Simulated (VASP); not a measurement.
**YbAl3: relaxation of cell and atoms with PBEsol+D4**

YbAl3:

```
Yb Al
1.0
     4.29210    0.00000    0.00000
     0.00000    4.29210    0.00000
     0.00000    0.00000    4.29210
Yb Al
1 3
Direct
  0.00000 0.00000 0.00000
  0.50000 0.00000 0.50000
  0.50000 0.50000 0.00000
  0.00000 0.50000 0.50000
```

The cell comes from a database or a generator and needn't be the stable form of this composition.

```
Program                : VASP 6.6.1
Task                   : relaxation of cell and atoms
Functional             : PBEsol
Dispersion             : D4
Potentials or basis    : VASP PAW PBE potentials, release 64 (Yb, Al)
Cutoff                 : 600 eV
k mesh                 : 6 × 6 × 6
Occupations            : fermi-dirac, width 0.05 eV
Spin                   : collinear spin, ferromagnetic start
Starting moments       : [1.0, 0.0, 0.0, 0.0] μB
Further INCAR settings : ALGO = Normal; EDIFF = 1e-07; IBRION = 2; EDIFFG = -0.005; NSW = 40; ISIF = 3
```

```json
{
  "Relaxed volume": "17.87 Å³/atom",
  "Relaxed cell": "a = 4.150 Å, b = 4.150 Å, c = 4.150 Å, α = 90.00°, β = 90.00°, γ = 90.00°",
  "Space group after relaxing (to 0.05 Å)": "Pm-3m (No. 221)",
  "Energy gained by relaxing": "40.8 meV/atom",
  "Ionic steps": "3",
  "Pressure after relaxing": "0.0 GPa",
  "Band gap on the k mesh": "none (metal or under the smearing width)",
  "Net moment": "0.00 μB per cell",
  "Valence electrons inside the program's atomic spheres": "Yb 22.40; Al 0.80",
  "Dispersion energy per atom": "-0.201 eV"
}
```

The path:
```tsv
step	energy change (eV)	largest force (eV/Å)	pressure (GPa)	volume (Å³)
1	0.0000	0.0000	-5.90	79.07
2	-0.1621	0.0000	0.59	71.03
3	-0.1632	0.0000	-0.03	71.49
```

Final structure:
```yaml
crystal:
  lattice:
    - [4.15035, 0.00000, 0.00000]
    - [0.00000, 4.15035, 0.00000]
    - [0.00000, 0.00000, 4.15035]
  atoms:
    - { symbol: Yb, position: [0.00000, 0.00000, 0.00000] }
    - { symbol: Al, position: [0.50000, 0.00000, 0.50000] }
    - { symbol: Al, position: [0.50000, 0.50000, 0.00000] }
    - { symbol: Al, position: [0.00000, 0.50000, 0.50000] }
```

Levels at points of the mesh, in eV from the Fermi level:
Spin up:
```tsv
k point	band 13	band 14	band 15	band 16	band 17	band 18	band 19	band 20
(0.00, 0.00, 0.00)	-0.48	-0.40	-0.15	-0.15	-0.15	1.71	2.79	2.79
(0.50, 0.00, 0.00)	-0.48	-0.42	-0.38	-0.38	1.27	1.93	1.93	2.14
(0.50, 0.50, 0.00)	-0.40	-0.40	-0.37	0.06	0.06	1.68	2.11	3.75
(0.50, 0.50, 0.50)	-0.41	-0.41	-0.37	-0.37	-0.37	-0.33	1.41	5.45
```
Spin down:
```csv
k point,band 13,band 14,band 15,band 16,band 17,band 18,band 19,band 20
"(0.00, 0.00, 0.00)",-0.48,-0.40,-0.15,-0.15,-0.15,1.71,2.79,2.79
"(0.50, 0.00, 0.00)",-0.48,-0.42,-0.38,-0.38,1.27,1.93,1.93,2.14
"(0.50, 0.50, 0.00)",-0.40,-0.40,-0.37,0.06,0.06,1.68,2.11,3.75
"(0.50, 0.50, 0.50)",-0.41,-0.41,-0.37,-0.37,-0.37,-0.33,1.41,5.45
```

It took 4.7 min on 1 thread of Intel(R) Xeon(R) 6975P-C (Granite Rapids), on a shared host, peak memory 0.31 GiB.

Caveat: the PAW data sets were made with another functional, which shifts forces and pressure a little; spin-orbit coupling is left out, which moves the levels of the heavy elements; without U or exact exchange the f levels are misplaced, which can close gaps and shift moments and volumes; pairwise dispersion overbinds metals, which lowers pressure and volume. The state reached can hang on the start; a lower one may exist.
